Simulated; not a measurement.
**How much do the gradients of H₈PdN₂Cl₆ depend on the method?**

Cell: a Materials Project structure (computed, not necessarily an observed phase).

Space group Fm-3m (No. 225); a = 9.7642 Å.

| site | Wyckoff | site symmetry | x | y | z |
| --- | --- | --- | --- | --- | --- |
| H | 32f | .3m | 0.8106 | 0.8106 | 0.6894 |
| Pd | 4a | m-3m | 0.0000 | 0.0000 | 0.0000 |
| N | 8c | -43m | 0.7500 | 0.7500 | 0.7500 |
| Cl | 24e | 4m.m | 0.5000 | 0.5000 | 0.7617 |

One atom of each set is listed; the run and its k-mesh use a cell of 17 atoms with edges of 6.90, 6.90, 6.90 Å.

First run. Method: Kohn–Sham DFT, PBE, plane waves and PAW, scalar-relativistic, 420 eV cutoff, Γ-centred 5×5×5 k-points, Fermi–Dirac smearing 0.02 eV.

```
site  V_zz (10²¹ V/m²)     η
   H              3.20  0.00
  Cl              27.5  0.00
```

Second run. The same atoms and settings, except that the functional is r2SCAN and the cutoff is 500 eV.

**Question.** Given the first result, estimate the second.

**Answer.** 

```json
{"site": "H", "V_zz": "3.13", "η": "0.00", "change of V_zz": "-0.07"}
{"site": "Cl", "V_zz": "27.0", "η": "0.00", "change of V_zz": "-0.55"}
```

The largest change of V_zz is on Cl, from 27.5 to 27.0. In per cent, |V_zz| changes by -2 on H, -2 on Cl (all sites that start above 0.5). Sites without a gradient aren't listed.

The lattice is static: at room temperature ammonium may turn and average the couplings of its hydrogen.
For the first run: The largest force is 0.3 eV/Å, so the atoms aren't at the calculated equilibrium and relaxing them would move these values. Without spin–orbit coupling (the program notes it for Pd) the gradients can shift by some per cent, and by up to a factor of two, as the program warns.
For the second run: Without spin–orbit coupling (the program notes it for Pd) the gradients can shift by some per cent, and by up to a factor of two, as the program warns.

Of two timed runs behind this (inputs of 17 atoms), the shorter took 13 s of wall time and the longer 33 s, on one thread of Arm Neoverse V1. Launch command: `dft run input.yaml --threads 1 --pin off --max-ram 2560MiB --backend cpu --events-out ev --progress --plain --runs-dir out`. The hosts were shared, and the program was a development build.
